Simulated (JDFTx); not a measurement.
AlAs under changes of volume

One of the cells (22.675 Å³/atom); the others are scaled copies at fixed shape and fractional positions:

```
As Al
1.0
     0.00000    2.83040    2.83040
     2.83040    0.00000    2.83040
     2.83040    2.83040    0.00000
As Al
1 1
Direct
  0.75000 0.75000 0.75000
  0.00000 0.00000 0.00000
```

- Program: JDFTx 1.7.0 (patched build)
- Functional: LDA
- Potentials or basis: PseudoDojo-SR-LDA-0.4.1-standard
- Cutoff: 1088 eV
- Density cutoff: 8708 eV
- k mesh: 8 × 8 × 8
- Occupations: fermi-dirac, width 0.05 eV
- Spin: no spin polarisation

| volume (Å³/atom) | energy over the lowest point (meV/atom) | pressure (GPa) | gap on the mesh (eV) |
| --- | --- | --- | --- |
| 21.314 | ? | ? | ? |
| 21.768 | 2.46 | 1.6 | 1.29 |
| 22.221 | 0.00 | -0.1 | 1.32 |
| 22.675 | 1.91 | -1.5 | 1.35 |
| 23.128 | 7.76 | -2.8 | 1.38 |
| 23.582 | 17.13 | -4.0 | 1.41 |
| 24.035 | 29.67 | -5.1 | 1.39 |

Problem. What does the run at 21.314 Å³/atom give?

Solution. Energy over the lowest point 9.77 meV/atom; pressure 3.4 GPa; gap on the mesh 1.25 eV.

Worked out: A Birch-Murnaghan fit of order 3 (a polynomial in V^(-2/3)) to the other rows has its minimum at 22.24 Å³/atom with B0 = V·E''(V) = 75 GPa and B' = 4.3. It gives 9.81 meV/atom at 21.314 Å³/atom, against the run's 9.77, and -dE/dV = 3.5 GPa, against 3.4. A parabola through the other rows of the gap, of slope 2.65 eV per unit of ln V there, extrapolates to 1.23 eV, against the run's 1.25.

Energies are extrapolated to zero smearing.

A mesh can miss the band edges. Spin-orbit coupling on As is left out.

Cost: 7 timed runs behind this (LDA equation of state; inputs of 2 atoms) needed 53 to 66 s of wall time each (median 60 s), on one thread of Intel Xeon 6975P-C (Granite Rapids). Launch command: `jdftx -c 1 -i AlAs.in -o AlAs.out`. The hosts were shared with other jobs.
